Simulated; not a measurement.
**Sc3Al: what symmetry allows forces and stress to be**

```xyz
4
Lattice="4.4320 0.0000 0.0000 0.0000 4.4320 0.0000 0.0000 0.0000 4.4320" Properties=species:S:1:pos:R:3 pbc="T T T"
Sc    2.2160    0.0000    2.3660
Sc    0.0000    2.2160    2.2160
Sc    2.2160    2.2160    0.0000
Al    0.0000    0.0000    0.0000
```

Computed with an electronic-structure code, DFT PBE, scalar-relativistic, plane waves, PAW.

Settings: cutoff 420 eV, Γ-centred mesh 8×8×8 on the computed 4-atom cell, Gaussian smearing of 0.10 eV; no spin polarisation.

This distorted cell has space group Pmm2, with 4 operations.

Q: Without a calculation: in which directions can each atom feel a force?

A: A force must be left unchanged by every operation that keeps its atom in place, so it lies in the space that those operations leave fixed. Atoms that the group maps onto each other feel forces of one size.
```json
{"atom": "Sc1", "site symmetry": "mm2", "operations at the site": "4", "equivalent to atom": "1", "allowed force (Cartesian)": "along (0.00, 0.00, 1.00)"}
{"atom": "Sc2", "site symmetry": "mm2", "operations at the site": "4", "equivalent to atom": "2", "allowed force (Cartesian)": "along (0.00, 0.00, 1.00)"}
{"atom": "Sc3", "site symmetry": "mm2", "operations at the site": "4", "equivalent to atom": "3", "allowed force (Cartesian)": "along (0.00, 0.00, 1.00)"}
{"atom": "Al4", "site symmetry": "mm2", "operations at the site": "4", "equivalent to atom": "4", "allowed force (Cartesian)": "along (0.00, 0.00, 1.00)"}
```

That leaves 4 independent force components of 12, tied by 1 condition that the forces sum to zero, so 3 remain. A relaxation in this cell that keeps the symmetry moves the atoms in these directions alone.

Q: And the stress tensor?

A: It must be invariant under the point group, which leaves 3 independent components: yz, xz, xy vanish.

Q: Do the computed values obey this?

A: Yes. Forces (eV/Å):
```
Sc1  0.000  0.000 -0.715
Sc2  0.000  0.000  0.114
Sc3  0.000  0.000  0.414
Al4  0.000  0.000  0.187
```

Stress (GPa, compression positive, xx yy zz yz xz xy): 0.11 -0.04 0.08 0.00 0.00 0.00. The program imposes the same operations on density, forces and stress, so this confirms the analysis and is no independent test of the calculation.

Cost: the PBE single point behind this (4 atoms in its input) took 32 s of wall time on one thread (processor not recorded). The command was `dft run input.yaml --threads 1 --pin off --max-ram 1331MiB --backend cpu --events-out ev --progress --plain --runs-dir out`. The program was a development build.
